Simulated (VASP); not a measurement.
# FeCo, equation of state: which settings are enough?

FeCo, Pm-3m (no. 221), 2 atoms in the cell. PBE with TS; PAW potentials Co, Fe (PBE set). VASP 6.6.1.

Wanted: equilibrium volume within 0.2 %; bulk modulus within 1 %.

What the run is for: equation of state.

Caution: some rows' minima lie outside the volumes run, so their values are extrapolated.

The series start from Plane-wave cutoff (eV): 350; Smearing width (eV): 0.07; k-point mesh: 13 × 13 × 13; Volumes: 5 from 0.92 to 1.08; Precision mode (PREC): Accurate; Aspherical gradient terms in the spheres (LASPH): yes; Start of each volume: each volume from scratch. Each series keeps the choices made before it, and each single choice may use up half of a tolerance. Times cover all steps of a run.

## Plane-wave cutoff (eV)

| Plane-wave cutoff (eV) | Equilibrium volume (Å³/atom) | Bulk modulus (GPa) | Time (s) |
|---|---|---|---|
| 220 | 10.65 | 184.8 | 41 |
| 270 | 10.84 | 226.4 | 45 |
| 310 | 10.85 | 231.7 | 51 |
| 350 | 10.85 | 231 | 63 |
| 400 | 10.85 | 230.6 | 65 |
| 470 | 10.86 | 230.8 | 70 |
| 570 | 10.86 | 230.9 | 73 |
| 710 (reference) | 10.86 | 230.8 | 99 |

Chosen: 310, the loosest value from which every tighter one stays within half of the tolerance.

## Smearing width (eV)

| Smearing width (eV) | Equilibrium volume (Å³/atom) | Bulk modulus (GPa) | Time (s) |
|---|---|---|---|
| 0.3 | 10.85 | 235.7 | 52 |
| 0.2 | 10.86 | 235 | 51 |
| 0.15 | 10.86 | 234.4 | 51 |
| 0.1 | 10.86 | 232.5 | 51 |
| 0.07 | 10.85 | 231.7 | 51 |
| 0.04 (reference) | 10.85 | 230.6 | 51 |

Chosen: 0.07.

These runs use the 13 × 13 × 13 mesh, and narrower widths need denser meshes.

## k-point mesh

| k-point mesh | Equilibrium volume (Å³/atom) | Bulk modulus (GPa) | Time (s) |
|---|---|---|---|
| 4 × 4 × 4 | 11.07 | 234.9 | 37 |
| 5 × 5 × 5 | 10.88 | 255.2 | 36 |
| 7 × 7 × 7 | 10.89 | 248.5 | 38 |
| 8 × 8 × 8 | 10.91 | 236.1 | 42 |
| 10 × 10 × 10 | 10.88 | 246.1 | 48 |
| 13 × 13 × 13 | 10.85 | 231.7 | 51 |
| 15 × 15 × 15 | 10.86 | 230.4 | 62 |
| 18 × 18 × 18 (reference) | 10.85 | 229.3 | 79 |

Chosen: 15 × 15 × 15.

## Volumes

| Volumes | Equilibrium volume (Å³/atom) | Bulk modulus (GPa) | Time (s) |
|---|---|---|---|
| 5 from 0.88 to 1.12 | 10.86 | 231.6 | 59 |
| 5 from 0.92 to 1.08 | 10.86 | 230.4 | 62 |
| 7 from 0.91 to 1.09 (reference) | 10.86 | 230 | 82 |

Chosen: 5 from 0.92 to 1.08.

## Precision mode (PREC)

| Precision mode (PREC) | Equilibrium volume (Å³/atom) | Bulk modulus (GPa) | Time (s) |
|---|---|---|---|
| SingleN | 10.84 | 120.7 | 44 |
| Normal | 10.86 | 228.8 | 46 |
| Accurate (reference) | 10.86 | 230.4 | 62 |

Chosen: Accurate; the one before it in the list is off by more than half of the tolerance.

## Aspherical gradient terms in the spheres (LASPH)

| Aspherical gradient terms in the spheres (LASPH) | Equilibrium volume (Å³/atom) | Bulk modulus (GPa) | Time (s) |
|---|---|---|---|
| yes | 10.86 | 230.4 | 62 |
| no | 10.85 | 230.7 | 50 |

Chosen: yes; no other choice that stays within half of the tolerance saves 30 % of the time.

## Start of each volume

| Start of each volume | Equilibrium volume (Å³/atom) | Bulk modulus (GPa) | Time (s) |
|---|---|---|---|
| each volume from scratch | 10.86 | 230.4 | 62 |
| orbitals of the volume before (WAVECAR) | 10.86 | 230.4 | 52 |

Chosen: each volume from scratch.

## All choices together

| Input | Equilibrium volume (Å³/atom) | Bulk modulus (GPa) | Time (s) |
|---|---|---|---|
| the program's defaults (naive) | 10.85 | 251.7 | 26 |
| chosen settings | 10.86 | 230.4 | 62 |
| reference settings throughout | 10.86 | 230.7 | 282 |

The tolerance is met.

## The input

INCAR:
```
ALGO = Normal
EDIFF = 1E-7
ENCUT = 310
GGA = PE
GGA_COMPAT = F
ISIF = 2
ISMEAR = 0
ISPIN = 2
IVDW = 2
KPAR = 4
LASPH = T
LCHARG = F
LMAXMIX = 4
LORBIT = 11
LREAL = F
LWAVE = F
MAGMOM = 2 3
NELM = 200
NSW = 0
PREC = Accurate
SIGMA = 0.07
```

KPOINTS:
```
Automatic mesh
0
Gamma
  15 15 15
  0 0 0
```

POSCAR.step1:
```
FeCo
1.0
    2.7786862765      0.0000000000      0.0000000000
    0.0000000000      2.7786862765      0.0000000000
    0.0000000000      0.0000000000      2.7786862765
Co Fe
1 1
Direct
    0.0000000000      0.0000000000      0.0000000000
    0.5000000000      0.5000000000      0.5000000000
```

POSCAR.step2:
```
FeCo
1.0
    2.8183871585      0.0000000000      0.0000000000
    0.0000000000      2.8183871585      0.0000000000
    0.0000000000      0.0000000000      2.8183871585
Co Fe
1 1
Direct
    0.0000000000      0.0000000000      0.0000000000
    0.5000000000      0.5000000000      0.5000000000
```

POSCAR.step3:
```
FeCo
1.0
    2.8570000000      0.0000000000      0.0000000000
    0.0000000000      2.8570000000      0.0000000000
    0.0000000000      0.0000000000      2.8570000000
Co Fe
1 1
Direct
    0.0000000000      0.0000000000      0.0000000000
    0.5000000000      0.5000000000      0.5000000000
```

POSCAR.step4:
```
FeCo
1.0
    2.8945964167      0.0000000000      0.0000000000
    0.0000000000      2.8945964167      0.0000000000
    0.0000000000      0.0000000000      2.8945964167
Co Fe
1 1
Direct
    0.0000000000      0.0000000000      0.0000000000
    0.5000000000      0.5000000000      0.5000000000
```

POSCAR.step5:
```
FeCo
1.0
    2.9312407678      0.0000000000      0.0000000000
    0.0000000000      2.9312407678      0.0000000000
    0.0000000000      0.0000000000      2.9312407678
Co Fe
1 1
Direct
    0.0000000000      0.0000000000      0.0000000000
    0.5000000000      0.5000000000      0.5000000000
```

Commands (each step's output is kept before the next begins):
```
cat potpaw_PBE.64/Co/POTCAR potpaw_PBE.64/Fe/POTCAR > POTCAR
cp POSCAR.step1 POSCAR
mpirun -np 4 vasp_std > vasp.out
cp POSCAR.step2 POSCAR
mpirun -np 4 vasp_std > vasp.out
cp POSCAR.step3 POSCAR
mpirun -np 4 vasp_std > vasp.out
cp POSCAR.step4 POSCAR
mpirun -np 4 vasp_std > vasp.out
cp POSCAR.step5 POSCAR
mpirun -np 4 vasp_std > vasp.out
```

The chosen input took VASP 6.6.1 62 s on 4 cores (Intel Xeon Platinum 8488C (Sapphire Rapids)), a shared host.

## An input that fails: cutoff far too low, on coarse grids (PREC = Low)

It runs to its end, but against the unchanged starting input it is off by 7.9 % in the equilibrium volume, 310 % in the bulk modulus.

Changes against the starting input:
```
(all steps)
- PREC = Accurate
- NELM = 200
- ENCUT = 350
+ PREC = Low
+ NELM = 57
+ ENCUT = 160
```
